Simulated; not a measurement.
KNi2S2 under changes of volume

One of the cells (18.437 Å³/atom); the others are scaled copies at fixed shape and fractional positions:

```
Ni K S
1.0
    -1.89550    1.89550    6.41450
     1.89550   -1.89550    6.41450
     1.89550    1.89550   -6.41450
Ni K S
2 1 2
Cartesian
  1.8955 0.0000 3.2073
  0.0000 1.8955 3.2073
  0.0000 0.0000 0.0000
  0.0000 0.0000 8.2106
  0.0000 0.0000 4.6184
```

* Program: an electronic-structure code
* Functional: PBE
* Potentials or basis: built-in PAW
* Cutoff: 420 eV (not typed: the program's choice for these potentials)
* k mesh: 10 × 10 × 10
* Occupations: fermi-dirac, width 0.05 eV
* Spin: collinear spin, ferromagnetic start
* Starting moments: [1.0, 1.0, 0.0, 0.0, 0.0] μB

```csv
volume (Å³/atom),energy over the lowest point (meV/atom),pressure (GPa),moment (μB per cell),largest force (eV/Å)
17.331,0.11,0.7,2.24,0.889
17.700,0.00,-0.8,2.34,1.007
18.069,3.21,-2.1,2.43,1.118
18.437,9.35,-3.3,2.52,1.221
18.806,?,?,?,?
19.175,29.03,-5.2,2.69,1.401
19.544,41.99,-6.0,2.77,1.480
```

What does the run at 18.806 Å³/atom give?

Energy over the lowest point 18.06 meV/atom; pressure -4.3 GPa; moment 2.61 μB per cell; largest force 1.315 eV/Å.

Worked out: A Birch-Murnaghan fit of order 3 (a polynomial in V^(-2/3)) to the other rows has its minimum at 17.53 Å³/atom with B0 = V·E''(V) = 73 GPa and B' = 5.1 at fixed shape and positions, which overstates the stiffness. It gives 18.06 meV/atom at 18.806 Å³/atom, against the run's 18.06, and -dE/dV = -4.3 GPa, against -4.3. A straight line through the other rows of the moment, of slope 0.238 μB per Å³/atom, gives 2.60 μB, against the run's 2.61.

Energies are extrapolated to zero smearing.

Caveats: forces of over 1 eV/Å show positions far from the minimum, so gaps and moduli don't describe the material at rest (some runs).

Time and hardware: 7 timed runs behind this (PBE single point; inputs of 5 atoms) took 26 to 37 s of wall time each (median 30 s), on 2 threads of Intel Xeon at 2.7 GHz. Launch command: `dft run input.yaml --threads 2 --pin off --max-ram 5120MiB --backend cpu --events-out ev --progress --plain --runs-dir out`. The hosts were shared, and the program was a development build.
